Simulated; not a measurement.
# Fe: the effect of functional

Fe:

```
CELL_PARAMETERS angstrom
-1.47130 1.47130 1.47130
1.47130 -1.47130 1.47130
1.47130 1.47130 -1.47130
ATOMIC_POSITIONS crystal
Fe 0.00000 0.00000 0.00000
```

The cell isn't the ideal one: volume scaled by 1.06.

Alike in all runs:

```yaml
Program: an electronic-structure code
Task: single point
Potentials_or_basis: all-electron LAPW, scalar-relativistic
Cutoff: 289 eV (chosen from the basis error)
Basis_error_allowed: 0.001 eV/atom
k_mesh: 13 × 13 × 13
Occupations: fermi-dirac, width 0.05 eV
Spin: collinear spin, ferromagnetic start
Starting_moments: "[3.0] μB"
```

Q: One run gave: pressure -13.0 GPa; moment 2.68 μB. Which functional did it use?
A. LDA
B. PBEsol
C. r2SCAN

A: C.

```csv
functional,pressure (GPa),moment (μB)
LDA,-29.8,2.39
PBEsol,-21.3,2.50
r2SCAN,-13.0,2.68
```

Cost: 3 timed runs behind this needed 8 to 16 s of wall time each, on 2 threads of Intel Xeon Platinum 8259CL (Skylake/Cascade Lake). The hosts were shared, so the times are rough. The program was a development build.
